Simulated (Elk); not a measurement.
**An inverse problem**

Cell vectors (Å):

```
0.0000 3.0000 3.0000
3.0000 0.0000 3.0000
3.0000 3.0000 0.0000
```

```json
{"atom": "X", "a": "0.2500", "b": "0.2500", "c": "0.2500"}
{"atom": "X", "a": "0.7500", "b": "0.7500", "c": "0.7500"}
{"atom": "Au", "a": "0.0000", "b": "0.0000", "c": "0.0000"}
```

Theory: LDA, all-electron APW+lo in Elk 11.2.3 with local patches, scalar-relativistic. k mesh 12×12×12, line width of 0.109 eV, RKmax 7.5.

Independent-particle optical response of a crystal from Kohn-Sham bands on the k mesh, Lorentzian lines, Drude term, no local fields or excitons; Cartesian axes as in the cell vectors.

```
Line width             : 0.1088 eV
Further gaussian width : 0.3 eV
```

```
photon energy (eV)  dielectric imag xx
               0.8               22.04
               1.6                5.38
               2.4               11.54
               3.2               16.91
                 4               11.62
               4.8                5.69
               5.6                4.68
               6.4                 3.3
               7.2                2.14
                 8                2.13
               8.8                 2.6
               9.6                2.23
              10.4                1.76
              11.2                1.77
                12                1.55
              12.8                1.34
              13.6                1.07
              14.4                0.99
              15.2                0.84
                16                0.73
              16.8                0.67
              17.6                0.67
              18.4                0.67
              19.2                0.58
                20                0.59
```

Task: All X atoms are one element. Which one was computed?

Result: Al; the crystal is Al₂Au (Fm-3m).

Keep in mind: filled d bands lie too high at this level, so their transitions start too early; this read-out of Elk was held against a second program or published values on a few crystals only; spectra summed at the mesh points alone; no spin-orbit coupling on heavy atoms.

A run of the Elk calculation behind this (3 atoms in its input) took 8 s on 2 threads of Arm Neoverse V1. The command was `OMP_NUM_THREADS=2 elk`. The host was shared with other jobs.
